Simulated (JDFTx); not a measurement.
Crystal: ZnS.

```
CELL_PARAMETERS angstrom
0.00000 2.70200 2.70200
2.70200 0.00000 2.70200
2.70200 2.70200 0.00000
ATOMIC_POSITIONS crystal
Zn 0.75000 0.75000 0.75000
S 0.00000 0.00000 0.00000
```

Base run:

```yaml
Program: JDFTx 1.7.0 (patched build)
Functional: PBE
Potentials_or_basis: PseudoDojo-SR-PBE-0.5-standard
Cutoff: 1143 eV
Density_cutoff: 4572 eV
k_mesh: 9 × 9 × 9
Occupations: fermi-dirac, width 0.05 eV
Spin: no spin polarisation
```

Its results: band gap on the k mesh 2.11 eV, direct.

Question: The run is repeated on the same cell with these changes: functional from PBE to HLE16; density cutoff from 4572 eV to 9143 eV. What comes out?

Answer: Band gap on the k mesh 3.76 eV, direct.

Caveats: the potentials were made for a functional far from this one (some runs).

Wall-clock times with 2 atoms in the input: PBE single point, 2.5 min; HLE16 single point, 3.1 min. They ran on one thread of Arm Neoverse V1. This isn't a like-for-like benchmark. The hosts were shared with other jobs, which can slow a run.
